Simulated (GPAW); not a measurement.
TiB2:

```
Ti B
1.0
     3.02920    0.00000    0.00000
    -1.51460    2.62336    0.00000
     0.00000    0.00000    3.22840
Ti B
1 2
Cartesian
  0.0000 0.0000 0.0000
  1.5146 0.8745 1.6142
  0.0000 1.7489 1.6142
```

| Quantity | Value |
| --- | --- |
| Program | GPAW 26.7.0 |
| Task | relaxation of cell and atoms |
| Functional | PBEsol |
| Dispersion | D3 |
| Potentials or basis | PAW data sets generated in the run's folder for this functional |
| Cutoff | 800 eV |
| Basis | pw |
| k mesh | 7 × 7 × 6 |
| Occupations | fermi-dirac, width 0.05 eV |
| Spin | no spin polarisation |

At the start: pressure -9.5 GPa; volume 8.55 Å³/atom.

How do energy, volume and symmetry change on relaxing?

Over 7 steps the energy falls by 9.5 meV/atom and the volume is 8.24 Å³/atom (-3.7 %); space group P6/mmm (No. 191, to 0.05 Å).

Step by step:
```csv
step,energy change (eV),largest force (eV/Å),pressure (GPa),volume (Å³)
1,0.0000,0.0000,-9.49,25.66
2,-0.0097,0.0000,-7.72,25.47
3,-0.0271,0.0000,0.58,24.68
4,-0.0275,0.0000,0.28,24.70
5,-0.0285,0.0000,-0.36,24.74
6,-0.0285,0.0000,-0.18,24.72
7,-0.0285,0.0000,-0.02,24.71
```

Final structure:
```
Ti B
1.0
     3.00414    0.00000    0.00000
    -1.50207    2.60166    0.00000
     0.00000    0.00000    3.16138
Ti B
1 2
Direct
  0.00000 0.00000 0.00000
  0.66667 0.33333 0.50000
  0.33333 0.66667 0.50000
```

Caveat: the real-space grid changes only in steps as the cell moves; pairwise dispersion overbinds metals, which lowers pressure and volume.

Cost: the PBEsol+D3 cell relaxation behind this (3 atoms in its input) took 60 s of wall time on one thread of Arm Neoverse V2. The host was shared, so the time is rough.
